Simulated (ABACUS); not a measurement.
## LaS under changes of volume

One of the cells (25.077 Å³/atom); the others are scaled copies at fixed shape and fractional positions:

```xyz
2
Lattice="0.0000 2.9270 2.9270 2.9270 0.0000 2.9270 2.9270 2.9270 0.0000" Properties=species:S:1:pos:R:3 pbc="T T T"
La    0.0000    0.0000    0.0000
S     2.9270    2.9270    2.9270
```

```yaml
Program: ABACUS 3.10.1
Functional: PBE
Potentials_or_basis: PseudoDojo NC SR 0.4.1 PBE standard
Cutoff: 1510 eV
Density_cutoff: 6041 eV
Basis: DZP LCAO (the cutoffs set its grid)
k_mesh: 8 × 8 × 8
Occupations: fermi-dirac, width 0.05 eV
Spin: no spin polarisation
```

```csv
volume (Å³/atom),energy over the lowest point (meV/atom),pressure (GPa)
23.572,52.43,8.5
24.074,29.65,6.1
24.575,13.77,4.1
25.077,?,?
25.578,0.00,0.5
26.080,0.93,-1.0
26.581,6.37,-2.4
```

What does the run at 25.077 Å³/atom give?

Energy over the lowest point 4.10 meV/atom; pressure 2.2 GPa.

Worked out: A Birch-Murnaghan fit of order 3 (a polynomial in V^(-2/3)) to the other rows has its minimum at 25.73 Å³/atom with B0 = V·E''(V) = 80 GPa and B' = 4.4. It gives 4.09 meV/atom at 25.077 Å³/atom, against the run's 4.10, and -dE/dV = 2.2 GPa, against 2.2.

Energies are extrapolated to zero smearing.

Caveats: the atomic orbitals were generated for these runs and aren't a published set; the basis of atomic orbitals isn't converged, which shifts pressures, moduli and gaps.

Cost: 7 timed runs behind this (PBE equation of state; inputs of 2 atoms) took 5.6 to 7.2 s of wall time each (median 6.2 s), on 4 MPI ranks of AMD EPYC 9B14 (Zen 4). Launch command: `OMP_NUM_THREADS=1 mpirun -np 4 abacus > log`. The hosts were shared with other jobs.
